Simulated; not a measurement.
**What moves the pressure of Sb?**

```yaml
crystal:
  lattice:
    - [0.00000, 2.30500, 2.30500]
    - [2.30500, 0.00000, 2.30500]
    - [2.30500, 2.30500, 0.00000]
  atoms:
    - { symbol: Sb, position: [0.00000, 0.00000, 0.00000] }
```

The geometry is COD entry 9013009, unchecked; take it as a test cell.

All numbers below come from DFT, PBE, all-electron LAPW, scalar-relativistic.

Numerical set-up: a Γ-centred 12×12×12 k mesh, Fermi–Dirac smearing of 0.05 eV, basis error target 1 meV/atom, no spin polarisation.

Spin–orbit coupling is off unless a change turns it on.

In this reference run the pressure is 8.7 GPa (positive in compression). Each change below is made alone, on the same k mesh, with fractional coordinates held unless an atom is moved; x, y and z are the Cartesian axes.

Order the changes by the shift of the pressure, most negative first.
A. functional r2scan
B. volume scaled by 0.99
C. volume scaled by 1.025
D. equal xy, yz and zx engineering shear strains of -3 %
E. equal xy, yz and zx engineering shear strains of +1 %
F. volume scaled by 0.975

C (-2.2 GPa), A (-0.8 GPa), E (+0.1 GPa), D (+0.6 GPa), B (+1.0 GPa), F (+2.5 GPa).

Cost: 7 timed runs behind this took 2.8 to 7.5 s of wall time each (median 3.2 s), on one thread of Intel Xeon 6975P-C (Granite Rapids), where recorded. Some hosts were shared, so the times are rough. The program was a development build.
